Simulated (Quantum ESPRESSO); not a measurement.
# CrN: band structure with r2SCAN

CrN:

```xyz
2
Lattice="0.0000 2.1999 2.1999 2.1999 0.0000 2.1999 2.1999 2.1999 0.0000" Properties=species:S:1:pos:R:3 pbc="T T T"
Cr    3.2998    3.2998    3.2998
N     0.0000    0.0000    0.0000
```

The cell comes from a database or a generator and needn't be the stable form of this composition.

```json
{
  "Program": "Quantum ESPRESSO 7.5",
  "Task": "band structure",
  "Functional": "r2SCAN",
  "Potentials or basis": "SG15 PBE 1.2",
  "Cutoff": "1197 eV",
  "Density cutoff": "4789 eV",
  "k mesh": "8 × 8 × 8",
  "Occupations": "fermi-dirac, width 0.05 eV",
  "Spin": "collinear spin, ferromagnetic start",
  "Starting moments": "[3.0, 0.0] μB",
  "Symmetry": "off",
  "Mixing beta": "0.3",
  "Most SCF iterations": "120",
  "SCF threshold": "1e-08 Ry"
}
```

| Property | Result |
| --- | --- |
| Band gap on the k mesh | none (metal or under the smearing width) |
| Net moment | 2.33 μB per cell |
| Absolute moment | 2.75 μB per cell |
| Site moments | Cr +1.99; N -0.18 μB |
| Valence electrons inside the program's atomic spheres | Cr 10.69; N 4.17 |

Levels at the corners of the path, in eV from the Fermi level:
Spin up:
| point | band 8 | band 9 | band 10 | band 11 | band 12 | band 13 | band 14 | band 15 |
| --- | --- | --- | --- | --- | --- | --- | --- | --- |
| Γ | -6.30 | -2.44 | -2.44 | 2.42 | 3.94 | 3.94 | 3.94 | 15.52 |
| X | -4.44 | -2.70 | -1.82 | -0.45 | 0.16 | 0.16 | 7.43 | 11.69 |
| W | -4.39 | -2.86 | -1.94 | -1.33 | 0.16 | 1.14 | 9.08 | 11.95 |
| K | -4.84 | -2.95 | -1.99 | -0.76 | 0.40 | 0.99 | 8.42 | 11.51 |
| Γ | -6.30 | -2.44 | -2.44 | 2.42 | 3.94 | 3.94 | 3.94 | 15.52 |
| L | -5.84 | -1.93 | -1.93 | -0.81 | 2.24 | 2.24 | 7.65 | 9.63 |
| U | -4.84 | -2.95 | -1.99 | -0.76 | 0.40 | 0.99 | 8.42 | 11.51 |
| W | -4.39 | -2.86 | -1.94 | -1.33 | 0.16 | 1.14 | 9.08 | 11.95 |
| L | -5.84 | -1.93 | -1.93 | -0.81 | 2.24 | 2.24 | 7.65 | 9.63 |
| K | -4.84 | -2.95 | -1.99 | -0.76 | 0.40 | 0.99 | 8.42 | 11.51 |
| U | -4.84 | -2.95 | -1.99 | -0.76 | 0.40 | 0.99 | 8.42 | 11.51 |
| X | -4.44 | -2.70 | -1.82 | -0.45 | 0.16 | 0.16 | 7.43 | 11.69 |
Spin down:
| point | band 4 | band 5 | band 6 | band 7 | band 8 | band 9 | band 10 | band 11 | band 12 | band 13 |
| --- | --- | --- | --- | --- | --- | --- | --- | --- | --- | --- |
| Γ | -43.62 | -18.02 | -5.52 | -5.52 | -5.52 | 2.14 | 2.14 | 2.82 | 5.65 | 5.65 |
| X | -43.69 | -16.35 | -7.13 | -4.25 | -4.25 | -0.89 | 2.68 | 2.68 | 3.01 | 3.07 |
| W | -43.69 | -16.36 | -6.29 | -5.19 | -4.31 | -0.98 | 1.24 | 3.02 | 3.09 | 4.52 |
| K | -43.68 | -16.39 | -6.55 | -4.95 | -4.43 | -0.76 | 2.02 | 2.23 | 3.78 | 3.92 |
| Γ | -43.62 | -18.02 | -5.52 | -5.52 | -5.52 | 2.14 | 2.14 | 2.82 | 5.65 | 5.65 |
| L | -43.65 | -16.74 | -6.88 | -4.97 | -4.97 | 1.62 | 2.39 | 2.39 | 4.12 | 4.12 |
| U | -43.68 | -16.39 | -6.55 | -4.95 | -4.43 | -0.76 | 2.02 | 2.23 | 3.78 | 3.92 |
| W | -43.69 | -16.36 | -6.29 | -5.19 | -4.31 | -0.98 | 1.24 | 3.02 | 3.09 | 4.52 |
| L | -43.65 | -16.74 | -6.88 | -4.97 | -4.97 | 1.62 | 2.39 | 2.39 | 4.12 | 4.12 |
| K | -43.68 | -16.39 | -6.55 | -4.95 | -4.43 | -0.76 | 2.02 | 2.23 | 3.78 | 3.92 |
| U | -43.68 | -16.39 | -6.55 | -4.95 | -4.43 | -0.76 | 2.02 | 2.23 | 3.78 | 3.92 |
| X | -43.69 | -16.35 | -7.13 | -4.25 | -4.25 | -0.89 | 2.68 | 2.68 | 3.01 | 3.07 |

Wall time 11 min on 2 MPI ranks on Intel(R) Xeon(R) Platinum 8259CL CPU @ 2.50GHz (Skylake/Cascade Lake), on a shared host, peak memory 0.48 GiB a rank.

Caveat: a cell with one magnetic atom can't hold antiferromagnetic order, which such compounds often take. With open d or f shells a metallic result of r2SCAN can be an artefact of self-interaction; +U or a hybrid may open a gap.
